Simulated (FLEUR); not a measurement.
# MnI2 (P-3m1) in FLEUR: notebook

The runs below take MnI2 through single point, with PBEsol.

Everything below comes from runs of FLEUR MaX-R8.1 (later development tree). Logs are shortened: lines on timing, memory, paths and dates and some standing lists are left out, and cuts for length are marked.

### 1 The crystal as given

Symmetry: P-3m1, No. 164, trigonal system. Conventional cell: a = 4.160 Å, b = 4.160 Å, c = 6.820 Å, α = 90.00°, β = 90.00°, γ = 120.00°. Around I (site symmetry 3m) lie 3 Mn at 2.95 Å. Mn (site symmetry -3m) is surrounded by 6 I at 2.95 Å.

### 2 Single point, PBEsol, collinear spin, ferromagnetic start

inp.xml

```xml
<?xml version="1.0" encoding="UTF-8" standalone="no"?>
<fleurInput fleurInputVersion="0.39">
   <comment>
      MnI2                                                                                                
   </comment>
   <calculationSetup>
      <cutoffs Kmax="4.1" Gmax="12.7" GmaxXC="12.7" numbands="0"/>
      <scfLoop itmax="60" minDistance="0.00001" maxIterBroyd="15" imix="Anderson" alpha="0.05" precondParam="0.0" spinf="2.0" sdNocoIR="T"/>
      <coreElectrons ctail="T" frcor="F" kcrel="0" coretail_lmax="0"/>
      <xcFunctional name="PBEs" relativisticCorrections="F"/>
      <magnetism jspins="2"/>
      <soc l_soc="F" theta="0.0" phi="0.0" spav="F"/>
      <expertModes spex="0" secvar="F"/>
      <geometryOptimization l_f="T" forcealpha="1.0" forcemix="BFGS" epsdisp="0.0005" epsforce="0.0002"/>
      <ldaU l_linMix="F" mixParam="0.05" spinf="1.0"/>
   </calculationSetup>
   <cell>
      <bzIntegration valenceElectrons="61.0" mode="hist" fermiSmearingEnergy="0.00183747">
         <kPointListSelection listName="default-1"/>
         <!-- k-points included here -->
         <xi:include xmlns:xi="http://www.w3.org/2001/XInclude" href="kpts.xml"> </xi:include>
      </bzIntegration>
      <!-- symmetry operations included here -->
      <xi:include xmlns:xi="http://www.w3.org/2001/XInclude" href="sym.xml"> </xi:include>
      <bulkLattice scale="1.0">
         <bravaisMatrix>
            <row-1>    7.8612606783359995     0.0000000000000000     0.0000000000000000</row-1>
            <row-2>   -3.9306303391679998     6.8080514531289049     0.0000000000000000</row-2>
            <row-3>    0.0000000000000000     0.0000000000000000    12.8879321697720002</row-3>
         </bravaisMatrix>
      </bulkLattice>
   </cell>
   <atomSpecies>
      <species name="Iodine (I)" element="I" atomicNumber="53">
         <mtSphere radius="2.57" gridPoints="877" logIncrement="0.015"/>
         <atomicCutoffs lmax="10" lnonsphr="10"/>
         <electronConfig flipSpins="F">
            <coreConfig>(1s1/2) (2s1/2) (2p1/2) (2p3/2) (3s1/2) (3p1/2) (3p3/2) (4s1/2) (3d3/2) (3d5/2)</coreConfig>
            <valenceConfig>(4p1/2) (4p3/2) (5s1/2) (4d3/2) (4d5/2) (5p1/2) (5p3/2)</valenceConfig>
            <stateOccupation state="(5p1/2)" spinUp="0.833333" spinDown="0.833333"/>
            <stateOccupation state="(5p3/2)" spinUp="1.666667" spinDown="1.666667"/>
         </electronConfig>
         <energyParameters s="5" p="5" d="5" f="4"/>
         <lo type="SCLO" l="1" n="4" eDeriv="0"/>
         <lo type="SCLO" l="1" n="4" eDeriv="1"/>
         <lo type="SCLO" l="2" n="4" eDeriv="0"/>
         <lo type="SCLO" l="2" n="4" eDeriv="1"/>
         <lo type="SCLO" l="0" n="5" eDeriv="2"/>
         <lo type="SCLO" l="3" n="4" eDeriv="2"/>
      </species>
      <species name="Manganese 4.001" element="Mn" atomicNumber="25">
         <mtSphere radius="2.43" gridPoints="827" logIncrement="0.015"/>
         <atomicCutoffs lmax="10" lnonsphr="10"/>
         <electronConfig flipSpins="F">
            <coreConfig>(1s1/2) (2s1/2) (2p1/2) (2p3/2)</coreConfig>
            <valenceConfig>(3s1/2) (3p1/2) (3p3/2) (4s1/2) (3d3/2) (3d5/2)</valenceConfig>
            <stateOccupation state="(3d3/2)" spinUp="1.5005" spinDown="0.4995"/>
            <stateOccupation state="(3d5/2)" spinUp="3.0" spinDown="0.0"/>
         </electronConfig>
         <energyParameters s="4" p="4" d="3" f="4"/>
         <lo type="SCLO" l="0" n="3" eDeriv="0"/>
         <lo type="SCLO" l="1" n="3" eDeriv="0"/>
         <lo type="SCLO" l="1" n="3" eDeriv="1"/>
         <lo type="SCLO" l="2" n="3" eDeriv="2"/>
         <lo type="SCLO" l="3" n="4" eDeriv="2"/>
      </species>
   </atomSpecies>
   <atomGroups>
      <atomGroup species="Iodine (I)">
         <relPos label="                   1">-1.000/3.000 1.000/3.000 -1.000/4.000</relPos>
         <relPos label="                   2">1.000/3.000 -1.000/3.000 1.000/4.000</relPos>
         <force calculate="T" relaxXYZ="TTT"/>
      </atomGroup>
      <atomGroup species="Manganese 4.001">
         <relPos label="                   3">.0000000000 .0000000000 .0000000000</relPos>
         <force calculate="T" relaxXYZ="TTT"/>
      </atomGroup>
   </atomGroups>
   <output dos="F" band="F" slice="F">
      <checks vchk="F" cdinf="F"/>
      <bandDOS minEnergy="-.5*Htr" maxEnergy="0.5*Htr" sigma="0.015" storeEVData="T"/>
      <vacuumDOS vacdos="F" integ="F" star="F" nstars="0" locx1="0.0" locy1="0.0" locx2="0.0" locy2="0.0" nstm="0" tworkf="0.0"/>
      <unfoldingBand unfoldBand="F" supercellX="1" supercellY="1" supercellZ="1"/>
      <plotting iplot="0" polar="F">
         <plot TwoD="T" vec1="  1.0  0.0  0.0" vec2="  0.0  1.0  0.0" vec3="  0.0  0.0  1.0" zero="  0.0  0.0  0.0" file="plot"/>
      </plotting>
      <chargeDensitySlicing numkpt="0" minEigenval="0.0" maxEigenval="0.0" nnne="0" pallst="F"/>
      <specialOutput eonly="F"/>
      <moessbauerParams electricFieldGradient="T" isomerShift="T" coreHyperfine="T" valenceHyperfine="T"/>
      <magneticCircularDichroism mcd="F" energyLo="-10.0" energyUp="0.0"/>
   </output>
  <!-- We include the file relax.xml here to enable relaxations (see documentation) -->
  <xi:include xmlns:xi="http://www.w3.org/2001/XInclude" href="relax.xml"> <xi:fallback/> </xi:include>
</fleurInput>
```

crystal.txt

```
MnI2
&input cartesian=F /
4.1600000000  0.0000000000  0.0000000000
-2.0800000000  3.6026656797  0.0000000000
0.0000000000  0.0000000000  6.8200000000
1.8897261246
1.0 1.0 1.0

3
53 0.6666666667  0.3333333333  0.7500000000
53 0.3333333333  0.6666666667  0.2500000000
25 0.0000000000  0.0000000000  0.0000000000 : 4.001

&kpt div1=7 div2=7 div3=4 gamma=T /
```

Potentials or basis: all-electron, FLAPW.

On the command line:

```console
$ inpgen -f crystal.txt -profile fastHighL
$ # inp.xml edited to the form shown
$ mpirun -n 4 fleur_MPI -pe_per_kpt 1
```

The log of the run:

```text
Welcome to FLEUR        (www.flapw.de)
      MaX-Release 8.1          (www.max-centre.eu)

 ========== k-point set info ==========
 Selected k-point list: default-1
 k-point list type: mesh
 7 x 7 x 4
 Number of k points: 28

 ------------Calculation Setup---------------------------
 Number of MPI-tasks      :            4
 Number of PE/node        :            4
 Number of OMP-threads    :            1
 Using exactly            1  PE per kpt
 k-points in parallel     :            4
 pe's per k-point         :            1
 No of k-point loops      :            7
 Using exactly            1  PE per kpt
 Using exactly            1  PE per kpt
 Using exactly            1  PE per kpt
 Eigenvalue solver        :       lapack
 Number of basis functions:          946
 Approximate size of matrices (H+S) per k-point:         0.013 GB
 --------------------------------------------------------
 Iteration:     1   Distance:       6.64690749 me/bohr^3
 Iteration:     2   Distance:       6.39492471 me/bohr^3
 Iteration:     3   Distance:       4.23907369 me/bohr^3
 Iteration:     4   Distance:       1.83510292 me/bohr^3
 Iteration:     5   Distance:       0.72825220 me/bohr^3
 Iteration:     6   Distance:       0.33990147 me/bohr^3
 Iteration:     7   Distance:       0.32788871 me/bohr^3
 Iteration:     8   Distance:       0.12596685 me/bohr^3
 Iteration:     9   Distance:       0.09324341 me/bohr^3
 Iteration:    10   Distance:       0.03751824 me/bohr^3
 Iteration:    11   Distance:       0.00630339 me/bohr^3
 Iteration:    12   Distance:       0.00328664 me/bohr^3
 Iteration:    13   Distance:       0.00104242 me/bohr^3
 Iteration:    14   Distance:       0.00045193 me/bohr^3
 Iteration:    15   Distance:       0.00019190 me/bohr^3
 Iteration:    16   Distance:       0.00016403 me/bohr^3
 Iteration:    17   Distance:       0.00009289 me/bohr^3
 Iteration:    18   Distance:       0.00003304 me/bohr^3
 Iteration:    19   Distance:       0.00001860 me/bohr^3
 Iteration:    20   Distance:       0.00000763 me/bohr^3

 Reset of history

 ********************************************************************
 Run finished successfully
 Stop message:
   Structural relaxation: new displacements generated
 ********************************************************************
```

Wall time 1.9 min (4 MPI ranks of Intel Xeon 6975P-C (Granite Rapids), shared host).

What came out:

```
Free energy                                           : -418773.2924 eV
Largest force                                         : 0.533 eV/Å
Band gap on the k mesh                                : 1.12 eV, indirect (least direct gap 1.26 eV)
Net moment                                            : 5.00 μB per cell
Site moments                                          : I +0.10; Mn +4.45 μB
Valence electrons inside the program's atomic spheres : I 20.84; Mn 13.43 (radii I 2.57, Mn 2.43 bohr)
```

Forces on the atoms (eV/Å):
```
I    0.000  0.000  0.533
I    0.000  0.000 -0.533
Mn   0.000  0.000  0.000
```

Levels at points of the mesh, in eV from the valence-band top:
Spin up:
| k point | band 31 | band 32 | band 33 | band 34 | band 35 | band 36 |
| --- | --- | --- | --- | --- | --- | --- |
| (0.00, 0.00, 0.00) | -0.82 | -0.15 | -0.15 | 2.55 | 3.89 | 6.02 |
| (0.00, 0.00, 0.50) | -1.02 | 0.00 | 0.00 | 3.87 | 3.97 | 5.81 |
Spin down:
```csv
k point,band 25,band 26,band 27,band 28,band 29,band 30,band 31,band 32
"(0.00, 0.00, 0.00)",-1.71,-0.74,-0.74,-0.69,1.41,1.41,1.47,2.27
"(0.00, 0.00, 0.50)",-1.62,-1.62,-0.88,-0.88,1.41,1.41,1.50,2.39
```

Core levels (eV from the Fermi level):
```csv
atom,levels
1 I,"1s1/2 -32939.7, 2s1/2 -5083.3, 2p1/2 -4769.7, 2p3/2 -4471.1, 3s1/2 -1021.3, 3p1/2 -891.6, 3p3/2 -835.5, 4s1/2 -174.5, 3d3/2 -606.8, 3d5/2 -595.0"
2 I,"1s1/2 -32939.7, 2s1/2 -5083.3, 2p1/2 -4769.7, 2p3/2 -4471.1, 3s1/2 -1021.3, 3p1/2 -891.6, 3p3/2 -835.5, 4s1/2 -174.5, 3d3/2 -606.8, 3d5/2 -595.0"
3 Mn,"1s1/2 -6414.6, 2s1/2 -736.8, 2p1/2 -630.2, 2p3/2 -619.8"
```

Caveat: spin-orbit coupling is left out, which moves the levels of the heavy elements; an odd mesh through Γ misses points on the zone boundary, where band edges often lie; the cell's inner coordinates are idealised or old, which leaves forces on the atoms.

### 3 Single point, PBEsol, collinear spin, ferromagnetic start (atoms moved at random, drawn with an rms of 0.05 Å)

Changes to inp.xml since step 2:

```diff
@@ -34,3 +34,3 @@
       <species name="Iodine (I)" element="I" atomicNumber="53">
-         <mtSphere radius="2.57" gridPoints="877" logIncrement="0.015"/>
+         <mtSphere radius="2.57" gridPoints="867" logIncrement="0.015"/>
          <atomicCutoffs lmax="10" lnonsphr="10"/>
@@ -51,3 +51,3 @@
       <species name="Manganese 4.001" element="Mn" atomicNumber="25">
-         <mtSphere radius="2.43" gridPoints="827" logIncrement="0.015"/>
+         <mtSphere radius="2.43" gridPoints="819" logIncrement="0.015"/>
          <atomicCutoffs lmax="10" lnonsphr="10"/>
@@ -69,4 +69,7 @@
       <atomGroup species="Iodine (I)">
-         <relPos label="                   1">-1.000/3.000 1.000/3.000 -1.000/4.000</relPos>
-         <relPos label="                   2">1.000/3.000 -1.000/3.000 1.000/4.000</relPos>
+         <relPos label="                   1">-.3366170000 .3398950000 -.2569500000</relPos>
+         <force calculate="T" relaxXYZ="TTT"/>
+      </atomGroup>
+      <atomGroup species="Iodine (I)">
+         <relPos label="                   2">.3332670000 -.3387970000 .2513260000</relPos>
          <force calculate="T" relaxXYZ="TTT"/>
@@ -74,3 +77,3 @@
       <atomGroup species="Manganese 4.001">
-         <relPos label="                   3">.0000000000 .0000000000 .0000000000</relPos>
+         <relPos label="                   3">-.0028410000 .0072480000 -.0000550000</relPos>
          <force calculate="T" relaxXYZ="TTT"/>
```

crystal.txt

```
MnI2
&input cartesian=F /
4.1600000000  0.0000000000  0.0000000000
-2.0800000000  3.6026656797  0.0000000000
0.0000000000  0.0000000000  6.8200000000
1.8897261246
1.0 1.0 1.0

3
53 0.6633830000  0.3398950000  0.7430500000
53 0.3332670000  0.6612030000  0.2513260000
25 -0.0028410000  0.0072480000  -0.0000550000 : 4.001

&kpt div1=7 div2=7 div3=4 gamma=T /
```

Potentials or basis: all-electron, FLAPW.

On the command line:

```console
$ inpgen -f crystal.txt -profile fastHighL
$ # inp.xml edited to the form shown
$ mpirun -n 4 fleur_MPI -pe_per_kpt 1
```

Run time: 21 min. Hardware: 4 MPI ranks of Intel Xeon 6975P-C (Granite Rapids), shared host.

The run converged. Its results:

| Quantity | Value |
| --- | --- |
| Free energy | -418773.2566 eV |
| Largest force | 0.701 eV/Å |
| Band gap on the k mesh | 1.11 eV, indirect (least direct gap 1.26 eV) |
| Net moment | 5.00 μB per cell |
| Site moments | I +0.10; Mn +4.46 μB |
| Valence electrons inside the program's atomic spheres | I 20.84; Mn 13.42 (radii I 2.57, Mn 2.43 bohr) |

Forces on the atoms (eV/Å):
```
I    0.014 -0.013  0.701
I   -0.029  0.039 -0.615
Mn   0.016 -0.026 -0.086
```

Levels at points of the mesh, in eV from the valence-band top:
Spin up:
```tsv
k point	band 30	band 31	band 32	band 33	band 34	band 35	band 36	band 37
(0.00, 0.00, 0.00)	-0.82	-0.80	-0.22	-0.16	2.48	3.93	6.01	6.12
(0.00, 0.00, 0.50)	-1.01	-0.98	-0.03	0.00	3.84	4.01	5.81	5.87
```
Spin down:
| k point | band 25 | band 26 | band 27 | band 28 | band 29 | band 30 | band 31 | band 32 |
| --- | --- | --- | --- | --- | --- | --- | --- | --- |
| (0.00, 0.00, 0.00) | -1.64 | -0.74 | -0.69 | -0.67 | 1.41 | 1.42 | 1.46 | 2.19 |
| (0.00, 0.00, 0.50) | -1.58 | -1.53 | -0.88 | -0.85 | 1.41 | 1.41 | 1.49 | 2.32 |

Core levels (eV from the Fermi level):
```tsv
atom	levels
1 I	1s1/2 -32939.6, 2s1/2 -5083.3, 2p1/2 -4769.6, 2p3/2 -4471.1, 3s1/2 -1021.3, 3p1/2 -891.6, 3p3/2 -835.4, 4s1/2 -174.5, 3d3/2 -606.7, 3d5/2 -594.9
2 I	1s1/2 -32939.7, 2s1/2 -5083.3, 2p1/2 -4769.7, 2p3/2 -4471.2, 3s1/2 -1021.4, 3p1/2 -891.7, 3p3/2 -835.5, 4s1/2 -174.5, 3d3/2 -606.8, 3d5/2 -595.0
3 Mn	1s1/2 -6414.6, 2s1/2 -736.8, 2p1/2 -630.2, 2p3/2 -619.8
```

Caveat: spin-orbit coupling is left out, which moves the levels of the heavy elements; an odd mesh through Γ misses points on the zone boundary, where band edges often lie; the cell's inner coordinates are idealised or old, which leaves forces on the atoms.
